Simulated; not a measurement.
**Relaxation: MgCO3**

The input file (plane waves):

```yaml
crystal:
  lattice:
    - [2.3573225, 1.36099604, 5.12088992]
    - [-2.3573225, 1.36099604, 5.12088992]
    - [0.0, -2.72200222, 5.12088992]
  atoms:
    - { symbol: Mg, position: [0.0, 0.0, 0.0] }
    - { symbol: Mg, position: [0.5, 0.5, 0.5] }
    - { symbol: C, position: [0.25, 0.25, 0.25] }
    - { symbol: C, position: [0.75, 0.75, 0.75] }
    - { symbol: O, position: [0.5267, 0.9733, 0.25] }
    - { symbol: O, position: [0.25, 0.5267, 0.9733] }
    - { symbol: O, position: [0.9733, 0.25, 0.5267] }
    - { symbol: O, position: [0.4733, 0.0267, 0.75] }
    - { symbol: O, position: [0.75, 0.4733, 0.0267] }
    - { symbol: O, position: [0.0267, 0.75, 0.4733] }
  symmetry: { tolerance: 0.0003 }
kpoints:
  mp_grid: { grid: [5, 5, 5], shift: [0, 0, 0] }
magnetization:
  spin_polarized: false
scf:
  occupations: { method: fermi_dirac }
  lower_state_search: "off"
hamiltonian:
  pseudopotentials: { kind: paw }
  xc: pbesol
basis:
  ecutwfc: 420
  fft_grid_basis: typed
relax:
  max_steps: 60
  cell: { p_target: 0.0 }
  f_tol: 0.03
output:
  forces: true
  stress: true
  eigenvalues: true
  bader: true
  populations: true
  elf: true
  write_potential: true
  volumetric_format: npy
  dos:
    e_range: [-12, 8]
    de: 0.05
    projected: { site_lists: { C: [C], Mg: [Mg], O: [O] } }
  write_density: true
checkpoint:
  read: saved_state
```

Launch command:

```bash
dft run input.yaml --threads 2 --pin off --max-ram 3584MiB --backend cpu --events-out ev --progress --plain --runs-dir out
```

Origin of the cell: a database entry, scaled a little.

The smearing width isn't typed, so it takes its default of 0.1 eV.

The saved state is a converged single point of the same cell.

Steps («new basis» is an SCF on plane waves selected anew at the same cell):

```
step  ΔF (meV/atom)  max force component (eV/Å)  P (GPa)  volume (Å³)  SCF iterations   step was
   1            0.0                       0.748    -7.92        98.58               4   accepted
   2          -11.3                       0.196    -3.15        95.54               6   accepted
   3          -14.3                       0.030     0.27        93.40               5   accepted
   4          -14.2                       0.002    -0.01        93.51               4   accepted
   5          -12.0                       0.001    -0.42        93.51               6  new basis
   6          -12.3                       0.002     0.02        93.13               4   accepted
   7          -12.3                       0.000     0.00        93.16               4   accepted
   8          -12.1                       0.000    -0.02        93.16               4  new basis
```

The starting structure.

Space group R-3c (No. 167); the run's cell has a = 5.799 Å, b = 5.799 Å, c = 5.799 Å, α = 47.97°, β = 47.97°, γ = 47.97°. Shortest distances: C–O 1.30 Å, Mg–O 2.14 Å, O–O 2.26 Å, C–Mg 3.01 Å.

The relaxed structure.

Space group R-3c (No. 167); the run's cell has a = 5.655 Å, b = 5.655 Å, c = 5.655 Å, α = 48.53°, β = 48.53°, γ = 48.53°. Shortest distances: C–O 1.29 Å, Mg–O 2.10 Å, O–O 2.23 Å, C–Mg 2.96 Å.

```
CELL_PARAMETERS angstrom
2.32433 1.34195 4.97794
-2.32433 1.34195 4.97794
0.00000 -2.68390 4.97794
ATOMIC_POSITIONS crystal
Mg 0.00000 0.00000 0.00000
Mg 0.50000 0.50000 0.50000
C 0.25000 0.25000 0.25000
C 0.75000 0.75000 0.75000
O 0.52718 0.97282 0.25000
O 0.25000 0.52718 0.97282
O 0.97282 0.25000 0.52718
O 0.47282 0.02718 0.75000
O 0.75000 0.47282 0.02718
O 0.02718 0.75000 0.47282
```

```
Free energy lowered by                                                                 : 12.1 meV/atom
Volume change                                                                          : -5.49 %
Final pressure                                                                         : -0.02 GPa
Relaxation steps listed                                                                : 8
Formation energy (elements under the same functional, gases as molecules, uncorrected) : -2.119 eV/atom
```

Caveats: the relaxation held the start's symmetry, so the end may be a saddle point.

Time: 68 s of wall time on 2 CPU thread(s) of a shared host, from a saved density.
